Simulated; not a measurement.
# LuWClO4 — 175Lu nuclear quadrupole resonance

Cell: a Materials Project structure (computed, not necessarily an observed phase), taken as it stands.

```cif
data_LuWClO4
_symmetry_space_group_name_H-M 'P-1'
_symmetry_Int_Tables_number 2
_cell_length_a 5.9863
_cell_length_b 6.5353
_cell_length_c 6.9597
_cell_angle_alpha 73.443
_cell_angle_beta 77.167
_cell_angle_gamma 70.707
loop_
_atom_site_label
_atom_site_type_symbol
_atom_site_symmetry_multiplicity
_atom_site_Wyckoff_symbol
_atom_site_fract_x
_atom_site_fract_y
_atom_site_fract_z
Lu Lu 2 i 0.2414 0.2020 0.8675
W W 2 i 0.3781 0.3562 0.2652
Cl Cl 2 i 0.0041 0.0272 0.2242
O7 O 2 i 0.3478 0.2556 0.5350
O9 O 2 i 0.4233 0.4694 0.8087
O11 O 2 i 0.9114 0.4798 0.8073
O13 O 2 i 0.4774 0.1244 0.1323
```

One atom of each set is listed.

The numbers come from a DFT calculation (PBE, plane waves and PAW, scalar-relativistic, 420 eV cutoff, Γ-centred 4×4×3 k-points, Fermi–Dirac smearing 0.02 eV).

175Lu: I = 7/2, Q = 3490 mb (year-2017 value). Static lattice, zero field.

Problem. The simulated lines lie at 110.3, 124.3, 172.9, 234.7 MHz. What are |C_Q|, η and |V_zz| at Lu?

Solution. For I = 7/2 and η = 0 the lines are |C_Q|/14 times 1, 2 and 3; η shifts the lowest up most. At large η the states mix, and weaker lines appear at sums of the main ones; lines under 5 % of the strongest are left out. Here |C_Q| = 850 MHz, η = 0.69 and |V_zz| = 10.07 × 10²¹ V/m². The calculation gives V_zz negative; the lines don't show the sign. The site has 5 O at 2.22–2.41 Å, 2 Cl at 2.69–2.72 Å.

The largest force is 1.3 eV/Å, so the atoms aren't at the calculated equilibrium and relaxing them would move these values. Without spin–orbit coupling the gradients at and beside Lu can be off by some per cent, at some sites by more.

The run took 53 s of wall time (53 s of CPU time) and 0.8 GiB at its peak, on 1 thread of Arm Neoverse V2 (aarch64; 8 cores open to the job, memory cap 2.5 GiB, no GPU), a shared host with a load of 0.3 a core.
